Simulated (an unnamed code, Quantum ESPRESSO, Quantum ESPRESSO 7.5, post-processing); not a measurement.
**K(100), 5 layers: capacitance across a vacuum gap**

Aim: potential against charge for K(100), 5 layers facing a metal electrode, and the capacitance that follows.

Calculated with Quantum ESPRESSO 7.5; plane-wave DFT, PBEsol, GBRV ultrasoft pseudopotentials (geometry by the unnamed code with PAW datasets; geometry under PBE).

**What experiment says.**

For K (polycrystalline sample, no single face), “Anisotropic work function of elemental crystals” (2019, arxiv:1902.07811) quotes earlier work: work function, loosely compared (polycrystalline sample, no single face) 2.29 eV.

Report form: the programs' logs are mostly left out.

**1. The starting structure**

The cell holds 5 atoms: 5 K. Its edges and angles: a = 5.230 Å, b = 5.230 Å, c = 25.460 Å, α = 90.0°, β = 90.0°, γ = 90.0°. It derives from K. Vacuum lies along c.

**2. Geometry from the unnamed code**

The geometry comes first, from a plane-wave PAW code, so that the later runs on this slab share one structure.

input.yaml reads:

```yaml
crystal:
  lattice:
    - [5.23, 0.0, 0.0]
    - [0.0, 5.23, 0.0]
    - [0.0, 0.0, 25.46]
  atoms:
    - { symbol: K, position: [0.0, 0.0, 0.2945797329] }
    - { symbol: K, position: [0.5, 0.5, 0.3972898665] }
    - { symbol: K, position: [0.0, 0.0, 0.5] }
    - { symbol: K, position: [0.5, 0.5, 0.6027101335] }
    - { symbol: K, position: [0.0, 0.0, 0.7054202671] }
kpoints:
  mp_grid: { grid: [4, 4, 1] }
hamiltonian:
  xc: pbe
scf:
  occupations: { method: fermi_dirac, width: 0.1 }
  convergence: { dr2_threshold: 1.0e-08 }
efield:
  axis: 3
  dipole_correction: true
  ramp_position: 0.97
  ramp_width: 0.04
relax:
  f_tol: 0.01
  constraints: [{ sites: [0, 1, 2] }]
output:
  write_potential: true
  write_density: true
  volumetric_format: npy
```

On the command line:

```sh
dft run input.yaml --threads 4 --pin off --max-ram 8192MiB --backend cpu --events-out ev --progress --plain --runs-dir out
```

The job ended after 7.7 s (4 threads of Arm Neoverse V2, shared host; peak memory 0.76 GiB; 29 s of CPU time).

Relaxation path:

```
step  energy less that of the first step (eV)  largest force component (eV/Å)
   1                                   0.0000                          0.0394
   2                                  -0.0004                          0.0345
   3                                  -0.0017                          0.0071
   4                                  -0.0018                          0.0009
```

The atoms that moved most (Å):

```
atom     dx     dy      dz  length
  K4  0.000  0.000  -0.084   0.084
  K5  0.000  0.000   0.015   0.015
```

The relaxed structure:

```xyz
5
Lattice="5.2300 0.0000 0.0000 0.0000 5.2300 0.0000 0.0000 0.0000 25.4600" Properties=species:S:1:pos:R:3
K     0.0000    0.0000    7.5000
K     2.6150    2.6150   10.1150
K     0.0000    0.0000   12.7300
K     2.6150    2.6150   15.2609
K     0.0000    0.0000   17.9748
```

 Held were the atoms numbered 1, 2 and 3; the forces quoted are those on the free ones.

Read from the output:

| Quantity | Value |
| --- | --- |
| free energy | -7688.5661 eV |
| energy at zero smearing | -7688.4869 eV |
| smearing term TS | 0.1584 eV |
| Fermi energy | -0.1063 eV |
| symmetry operations | 8 |
| work function of the upper face | 2.251 eV |
| work function of the lower face | 2.253 eV |
| dipole along the normal | 1.82e-4 e·Å |

**3. Ground state: charge -0.0821 e**

ESM with bc3 puts vacuum below and a metal electrode at the cell's upper end, z = c/2, which holds the counter charge and sets the zero of potential. tot_charge counts missing electrons, so a negative value adds electrons. The energies and forces that the log prints for charged cells are not used here.

Level of this step: plane-wave DFT, PBEsol, GBRV ultrasoft pseudopotentials (Quantum ESPRESSO 7.5).

q0.in reads:

```
&control
  prefix = 'q0'
  outdir = './out'
  pseudo_dir = './pseudo'
  calculation = 'scf'
  tprnfor = .true.
/
&system
  ibrav = 0
  nat = 5
  ntyp = 1
  ecutwfc = 40
  ecutrho = 200
  occupations = 'smearing'
  smearing = 'mv'
  degauss = 0.02
  assume_isolated = 'esm'
  esm_bc = 'bc3'
  tot_charge = -0.0821
/
&electrons
  conv_thr = 1e-08
  mixing_beta = 0.4
  electron_maxstep = 120
  mixing_mode = 'local-TF'
/
ATOMIC_SPECIES
  K   39.0983  k_pbesol_v1.4.uspp.F.UPF
CELL_PARAMETERS angstrom
  5.23000000000000 0.00000000000000 0.00000000000000
  0.00000000000000 5.23000000000000 0.00000000000000
  0.00000000000000 0.00000000000000 25.46000000000000
ATOMIC_POSITIONS crystal
  K   0.000000000000 0.000000000000 -0.146794524654
  K   0.500000000000 0.500000000000 -0.044084391054
  K   0.000000000000 0.000000000000 0.058625742446
  K   0.500000000000 0.500000000000 0.158032341725
  K   0.000000000000 0.000000000000 0.264626417819
K_POINTS automatic
  4 4 1 0 0 0
```

On the command line:

```sh
OMP_NUM_THREADS=1 mpirun -n 4 pw.x -nk 1 -in q0.in > q0.out
```

Hardware: 4 MPI ranks.

Read from the output:

* Fermi energy: -0.6986 eV
* slope of the potential below: -0.009591 eV/Å
* vacuum line at the lower end of the cell, over the Fermi level: 2.288 eV
* slope of the potential above: -0.5298 eV/Å
* vacuum line at the upper end of the cell, over the Fermi level: 0.7012 eV

The potential energy, planar mean oscillates, so the rows of the table below give means over windows of 2.6 Å about each position, cut where the curve ends. Its maxima inside the range that stand out by 2 % of the span (Å: eV): -2.4: 0.980, 0.2: 1.08, 2.7: 0.963, 5.3: 1.09, 9.3: 2.09. Its minima: -3.7: -4.90, -1.1: -4.66, 1.5: -4.55, 4.1: -4.63, 6.8: -4.81.

Electrostatic potential energy of an electron; zero at the Fermi level. Table of potential energy, planar mean by z; means over each step:

```
 z (Å)  potential energy, planar mean (eV)
-11.37                                2.28
 -8.77                                2.25
 -6.17                                1.94
 -3.57                               -1.25
 -0.97                               -1.10
  1.63                               -1.06
  4.23                               -1.11
  6.83                               -1.16
  9.43                                1.94
 12.03                                1.24
```

The run needed 47 iterations to bring the estimated error under 1e-08 Ry.

Inside the slab this potential holds the local part of the pseudopotentials, which can be repulsive at the nuclei; only its value in the vacuum has a meaning of its own.

Gauss's law asks for a slope of 180.95 q/A = -0.543 eV/Å in the gap; the run gives -0.530.

**4. SCF with pw.x: charge -0.041 e**

The charge is stepped; where the run before has converged, its density is the start.

q1.in is the input of step 3 with these lines changed:

```diff
@@ -1,3 +1,3 @@
 &control
-  prefix = 'q0'
+  prefix = 'q1'
   outdir = './out'
@@ -18,3 +18,3 @@
   esm_bc = 'bc3'
-  tot_charge = -0.0821
+  tot_charge = -0.041
 /
@@ -25,2 +25,3 @@
   mixing_mode = 'local-TF'
+  startingpot = 'file'
 /
```

On the command line:

```sh
cp -r out/q0.save out/q1.save
OMP_NUM_THREADS=1 mpirun -n 4 pw.x -nk 1 -in q1.in > q1.out
```

Read from the output:

* Fermi energy: -1.373 eV
* slope of the potential below: -0.004195 eV/Å
* vacuum line at the lower end of the cell, over the Fermi level: 2.251 eV
* slope of the potential above: -0.2665 eV/Å
* vacuum line at the upper end of the cell, over the Fermi level: 1.374 eV

The electrode's potential over the Fermi level goes from 0.701 to 1.374 eV, the far face's from 2.288 to 2.251 eV.

**5. SCF with pw.x**

q2.in is the input of step 4 with these lines changed:

```diff
@@ -1,3 +1,3 @@
 &control
-  prefix = 'q1'
+  prefix = 'q2'
   outdir = './out'
@@ -18,3 +18,3 @@
   esm_bc = 'bc3'
-  tot_charge = -0.041
+  tot_charge = 0.0
 /
```

On the command line:

```sh
cp -r out/q1.save out/q2.save
OMP_NUM_THREADS=1 mpirun -n 4 pw.x -nk 1 -in q2.in > q2.out
```

Read from the output:

```
Fermi energy                                                   : -2.231 eV
vacuum line at the lower end of the cell, over the Fermi level : 2.241 eV
slope of the potential above                                   : 0.002087 eV/Å
vacuum line at the upper end of the cell, over the Fermi level : 2.232 eV
```

The run needed 25 iterations to bring the estimated error under 1e-08 Ry.

The electrode's potential over the Fermi level goes from 1.374 to 2.232 eV, the far face's from 2.251 to 2.241 eV.

**6. SCF with pw.x: charge 0.041 e**

q3.in is the input of step 5 with these lines changed:

```diff
@@ -1,3 +1,3 @@
 &control
-  prefix = 'q2'
+  prefix = 'q3'
   outdir = './out'
@@ -18,3 +18,3 @@
   esm_bc = 'bc3'
-  tot_charge = 0.0
+  tot_charge = 0.041
 /
```

On the command line:

```sh
cp -r out/q2.save out/q3.save
OMP_NUM_THREADS=1 mpirun -n 4 pw.x -nk 1 -in q3.in > q3.out
```

Read from the output:

```
Fermi energy                                                   : -3.220 eV
vacuum line at the lower end of the cell, over the Fermi level : 2.240 eV
slope of the potential above                                   : 0.2726 eV/Å
vacuum line at the upper end of the cell, over the Fermi level : 3.221 eV
```

The electrode's potential over the Fermi level goes from 2.232 to 3.221 eV, the far face's from 2.241 to 2.240 eV.

**7. Self-consistent run: charge 0.0821 e**

q4.in is the input of step 6 with these lines changed:

```diff
@@ -1,3 +1,3 @@
 &control
-  prefix = 'q3'
+  prefix = 'q4'
   outdir = './out'
@@ -18,3 +18,3 @@
   esm_bc = 'bc3'
-  tot_charge = 0.041
+  tot_charge = 0.0821
 /
```

On the command line:

```sh
cp -r out/q3.save out/q4.save
OMP_NUM_THREADS=1 mpirun -n 4 pw.x -nk 1 -in q4.in > q4.out
```

Hardware: 4 MPI ranks.

This step gave:

```
Fermi energy                                                   : -4.315 eV
slope of the potential above                                   : 0.5446 eV/Å
vacuum line at the upper end of the cell, over the Fermi level : 4.316 eV
```

The electrode's potential over the Fermi level goes from 3.221 to 4.316 eV, the far face's from 2.240 to 2.240 eV.

**8. Ground state: charge 0.1641 e**

q5.in is the input of step 7 with these lines changed:

```diff
@@ -1,3 +1,3 @@
 &control
-  prefix = 'q4'
+  prefix = 'q5'
   outdir = './out'
@@ -18,3 +18,3 @@
   esm_bc = 'bc3'
-  tot_charge = 0.0821
+  tot_charge = 0.1641
 /
```

On the command line:

```sh
cp -r out/q4.save out/q5.save
OMP_NUM_THREADS=1 mpirun -n 4 pw.x -nk 1 -in q5.in > q5.out
```

This step gave:

| Property | Result |
| --- | --- |
| Fermi energy | -6.732 eV |
| vacuum line at the lower end of the cell, over the Fermi level | 2.249 eV |
| slope of the potential above | 1.088 eV/Å |
| vacuum line at the upper end of the cell, over the Fermi level | 6.734 eV |

The electrode's potential over the Fermi level goes from 4.316 to 6.734 eV, the far face's from 2.240 to 2.249 eV.

Gauss's law asks for a slope of 180.95 q/A = 1.086 eV/Å in the gap; the run gives 1.088.

Each curve counts from the Fermi level of its own run.

The potential energy (potential at -0.0821 e) oscillates, so the rows of the table below give means over windows of 2.6 Å about each position, cut where the curve ends. Its maxima inside the range that stand out by 2 % of the span (Å: eV): -2.4: 0.980, 0.2: 1.08, 2.7: 0.963, 5.3: 1.09, 9.3: 2.09. Its minima: -3.7: -4.90, -1.1: -4.66, 1.5: -4.55, 4.1: -4.63, 6.8: -4.81.

The runs together. Potential energy against z; means over each step:

```
 z (Å)  potential at -0.0821 e (eV)  potential at -0.041 e (eV)  potential at 0 e (eV)  potential at 0.041 e (eV)  potential at 0.0821 e (eV)  potential at 0.1641 e (eV)
-11.37                         2.28                        2.25                   2.24                       2.24                        2.24                        2.25
 -8.77                         2.25                        2.24                   2.23                       2.23                        2.23                        2.24
 -6.17                         1.94                        1.93                   1.93                       1.94                        1.94                        1.95
 -3.57                        -1.25                       -1.26                  -1.26                      -1.25                       -1.26                       -1.26
 -0.97                        -1.10                       -1.10                  -1.10                      -1.10                       -1.10                       -1.10
  1.63                        -1.06                       -1.06                  -1.06                      -1.06                       -1.06                       -1.06
  4.23                        -1.11                       -1.11                  -1.11                      -1.10                       -1.10                       -1.09
  6.83                        -1.16                       -1.18                  -1.20                      -1.23                       -1.26                       -1.30
  9.43                         1.94                        1.94                   2.02                       2.19                        2.43                        3.11
 12.03                         1.24                        1.64                   2.23                       2.94                        3.75                        5.61
```

**9. Potential against charge, and the capacitance**

Numbers from this step:

```
mean capacitance (straight-line fit) : 2.348 μF/cm²
effective gap ε₀/C                   : 3.772 Å
```

The electrode's potential less the Fermi level by charge of the slab:

```
charge of the slab (1e13 e/cm²)  electrode's potential less the Fermi level (eV)
                          -3.00                                            0.701
                          -1.50                                             1.37
                           0.00                                             2.23
                           1.50                                             3.22
                           3.00                                             4.32
                           6.00                                             6.73
```

Table of differential capacitance by charge of the slab:

```
charge of the slab (1e13 e/cm²)  differential capacitance (μF/cm²)
                          -2.25                               3.58
                          -0.75                               2.80
                           0.75                               2.43
                           2.25                               2.20
                           4.50                               1.99
```

**10. Ground state: constant Fermi level -3.0 eV**

GC-SCF turns the question round: the Fermi level is set (gcscf_mu, against the electrode) and the charge is found.

mu0.in is the input of step 8 with these lines changed:

```diff
@@ -1,3 +1,3 @@
 &control
-  prefix = 'q5'
+  prefix = 'mu0'
   outdir = './out'
@@ -18,10 +18,14 @@
   esm_bc = 'bc3'
-  tot_charge = 0.1641
+  lgcscf = .true.
+  gcscf_mu = -3.0
+  gcscf_conv_thr = 0.001
 /
 &electrons
-  conv_thr = 1e-08
-  mixing_beta = 0.4
-  electron_maxstep = 120
-  mixing_mode = 'local-TF'
-  startingpot = 'file'
+  conv_thr = 1e-09
+  mixing_beta = 0.2
+  electron_maxstep = 160
+  mixing_mode = 'TF'
+  diagonalization = 'rmm-davidson'
+  diago_rmm_conv = .false.
+  diago_full_acc = .true.
 /
```

On the command line:

```sh
OMP_NUM_THREADS=1 mpirun -n 4 pw.x -nk 1 -in mu0.in > mu0.out
```

Numbers from this step:

| Quantity | Value |
| --- | --- |
| Fermi energy | -3.000 eV |
| charge found by GC-SCF | 0.03227 e |
| vacuum line at the lower end of the cell, over the Fermi level | 2.241 eV |
| slope of the potential above | 0.2149 eV/Å |
| vacuum line at the upper end of the cell, over the Fermi level | 3.001 eV |

The potential energy, planar mean oscillates, so the rows of the table below give means over windows of 2.6 Å about each position, cut where the curve ends. Its maxima inside the range that stand out by 2 % of the span (Å: eV): -2.4: 0.973, 0.2: 1.10, 2.7: 0.944, 5.3: 1.13. Its minima: -3.7: -4.90, -1.1: -4.67, 1.5: -4.55, 4.1: -4.62, 6.8: -4.87.

Electrostatic potential energy of an electron; zero at the Fermi level. The potential energy, planar mean by z; means over each step:

```
 z (Å)  potential energy, planar mean (eV)
-11.37                                2.24
 -8.77                                2.23
 -6.17                                1.94
 -3.57                               -1.25
 -0.97                               -1.10
  1.63                               -1.06
  4.23                               -1.10
  6.83                               -1.23
  9.43                                2.15
 12.03                                2.78
```

Gauss's law asks for a slope of 180.95 q/A = 0.213 eV/Å in the gap; the run gives 0.215.

**11. SCF with pw.x: constant Fermi level -4.0 eV**

mu1.in is the input of step 10 with these lines changed:

```diff
@@ -1,3 +1,3 @@
 &control
-  prefix = 'mu0'
+  prefix = 'mu1'
   outdir = './out'
@@ -19,3 +19,3 @@
   lgcscf = .true.
-  gcscf_mu = -3.0
+  gcscf_mu = -4.0
   gcscf_conv_thr = 0.001
```

On the command line:

```sh
OMP_NUM_THREADS=1 mpirun -n 4 pw.x -nk 1 -in mu1.in > mu1.out
```

This step gave:

| Quantity | Value |
| --- | --- |
| Fermi energy | -4.000 eV |
| charge found by GC-SCF | 0.07058 e |
| slope of the potential above | 0.4684 eV/Å |
| vacuum line at the upper end of the cell, over the Fermi level | 4.001 eV |

Gauss's law asks for a slope of 180.95 q/A = 0.467 eV/Å in the gap; the run gives 0.468.

(Continued in part 2 of 2.)

[Logs are printed without paths, hosts, clocks, repeated set-up lines and the standing remarks that a program may print on its own settings, such as how far it seeks lower states.]

[Hosts, paths, dates, database ids (printed as entryN), source tags and the programs' standing remarks are cut or masked in the printed files.]

[Maps of the electrostatic potential energy from the unnamed code leave out the sawtooth potential of an applied field or a dipole correction, so their vacuum need not be flat; planar profiles and work functions include it.]
